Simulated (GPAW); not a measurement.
Runs of GPAW 26.7.0 on FeO (Wuestite). It takes space group Fm-3m (No. 225, cubic). Conventional cell: a = 4.311 Å, b = 4.311 Å, c = 4.311 Å, α = 90.00°, β = 90.00°, γ = 90.00°. Fe (site symmetry m-3m) is surrounded by 6 O at 2.16 Å. O (site symmetry m-3m) has 6 Fe at 2.16 Å as nearest neighbours. 

| task | level | potentials or basis | cell | k mesh | smearing | eigensolver | band path | band points | optimizer | fmax | gap on the mesh (eV) | pressure (GPa) | moment (μB) |
| --- | --- | --- | --- | --- | --- | --- | --- | --- | --- | --- | --- | --- | --- |
| band structure | BLYP | PAW data sets generated in the run's folder for this functional, pw | as given | 11 × 11 × 11 | fermi-dirac 0.05 eV | davidson | GXWKGLUWLK,UX | 80 | - | - | - | (a) | 4.00 |
| band structure | r2SCAN | GPAW PAW data sets (gpaw-data 1.2.1), pw | as given | 11 × 11 × 11 | fermi-dirac 0.05 eV | - | GXWKGLUWLK,UX | 100 | - | - | - | -4.8 | 4.00 |
| single point | PBE | GPAW PAW data sets (gpaw-data 1.2.1), pw | as given | 11 × 11 × 11 | gaussian 0.014 eV | - | - | - | - | - | none | 0.8 | 4.00 |
| single point | PBE | GPAW PAW data sets (gpaw-data 1.2.1), pw | as given | 11 × 11 × 11 | gaussian 0.016 eV | - | - | - | - | - | none | 0.8 | 4.00 |
| single point | PBE | GPAW PAW data sets (gpaw-data 1.2.1), pw | as given | 11 × 11 × 11 | gaussian 0.019 eV | - | - | - | - | - | none | 0.8 | 4.00 |
| relaxation of cell and atoms | BLYP | PAW data sets generated in the run's folder for this functional, pw | relaxed | 11 × 11 × 11 | fermi-dirac 0.05 eV | davidson | - | - | FIRE | 0.05 eV/Å | none | 0.6 | 4.00 |
| single point | PBE | GPAW PAW data sets (gpaw-data 1.2.1), pw | as given | 11 × 11 × 11 | gaussian 0.02 eV | - | - | - | - | - | none | 0.8 | 4.00 |
| single point | PBE | GPAW PAW data sets (gpaw-data 1.2.1), pw | as given | 11 × 11 × 11 | gaussian 0.015 eV | - | - | - | - | - | none | 0.8 | 4.00 |
| single point | PBE | GPAW PAW data sets (gpaw-data 1.2.1), pw | as given | 11 × 11 × 11 | gaussian 0.021 eV | - | - | - | - | - | none | 0.8 | 4.00 |
| single point | PBE | GPAW PAW data sets (gpaw-data 1.2.1), pw | as given | 11 × 11 × 11 | gaussian 0.017 eV | - | - | - | - | - | none | 0.8 | 4.00 |

Alike in all rows: spin collinear, ferromagnetic start; cutoff (eV) 800.

Q: Fill in the values left out.

A: (a) 6.2.

Caveats: a cell with one magnetic atom can't hold antiferromagnetic order, which such compounds often take; semilocal functionals often make such compounds metallic where correlation or magnetic order opens a gap, which also shifts bond lengths; the PAW data sets were made with another functional, which shifts forces and pressure a little (some runs); each step starts from the last one's moments, so a moment once lost doesn't come back (some runs); the real-space grid changes only in steps as the cell moves (some runs).

A gap of «none» marks a metal or a gap under the smearing width.

Wall-clock times with 2 atoms in the input: PBE single point (7 runs), 32 to 33 s each; BLYP band structure, 67 s; BLYP cell relaxation, 2.1 min; r2SCAN band structure, 3.3 min. They ran on one thread of Arm Neoverse V1. This isn't a like-for-like benchmark. The hosts were shared, so the times are rough.
